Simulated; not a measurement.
NaHF$_{2}$: all-electron results

```xyz
4
Lattice="1.6973 0.9799 4.5708 -1.6973 0.9799 4.5708 0.0000 -1.9599 4.5708" Properties=species:S:1:pos:R:3 pbc="T T T"
Na    0.0000    0.0000    0.0000
H     0.0000    0.0000    6.8562
F     0.0000    0.0000    7.9933
F     0.0000    0.0000    5.7192
```

Atoms are numbered in the order listed.

Structure from Materials Project entry mp-27837 (possibly hypothetical), not relaxed further.

Levels of theory: DFT, PBE, all-electron LAPW, scalar-relativistic; DFT, PBE, PAW with the program's default frozen-core files, scalar-relativistic; DFT, PBE, all-electron PAW with datasets made for the crystal, scalar-relativistic.

For LAPW: a Γ-centred 10×10×10 k mesh, Fermi–Dirac smearing of 0.03 eV, basis error target 1 meV/atom, no spin polarisation. PAW takes a cutoff of 420 eV at this cell. The crystal-made all-electron datasets (AE datasets) take a cutoff of 820 eV at this cell. The runs share mesh, smearing and spin set-up. Values come from LAPW unless marked.

```yaml
Stress_xx_yy_zz_compression_positive: 3.24, 3.24, 4.06 GPa
Field_gradients_Vzz_crystal-made_datasets: Na1 0.46 (η = 0.00), H2 0.83 (η = 0.00), F3 10.11 (η = 0.00) in 10²¹ V/m²
Largest_force: 0.0013 Ry/bohr on F3
Bader_charges_from_the_PAW_run: Na1 +0.89, H2 +0.72, F3 -0.81 e
Löwdin_charges_with_0.08_e_of_the_cell_spilling_out_of_the_atomic_basis_so_their_sizes_and_signs_hang_on_that_basis: Na1 0.80, H2 0.44, F3 -0.58 e
Pressure_at_this_cell: 3.51 GPa
Volume_per_atom: 11.40 Å³
```

Give the computed value. Smallest direct gap on the path.

7.30 eV.

Predict this quantity. Band gap.

7.13 eV, indirect from T (0.5, 0.5, 0.5) to Γ.

Run times: 3 timed runs behind this (inputs of 4 atoms) needed 24 to 52 s of wall time each, on one thread of Intel Xeon 6975P-C (Granite Rapids). Launch command: `dft run input.yaml --threads 1 --pin off --max-ram 4096MiB --backend cpu --events-out ev --progress --plain --runs-dir out`. The hosts were shared, so the times are rough. The program was a development build.
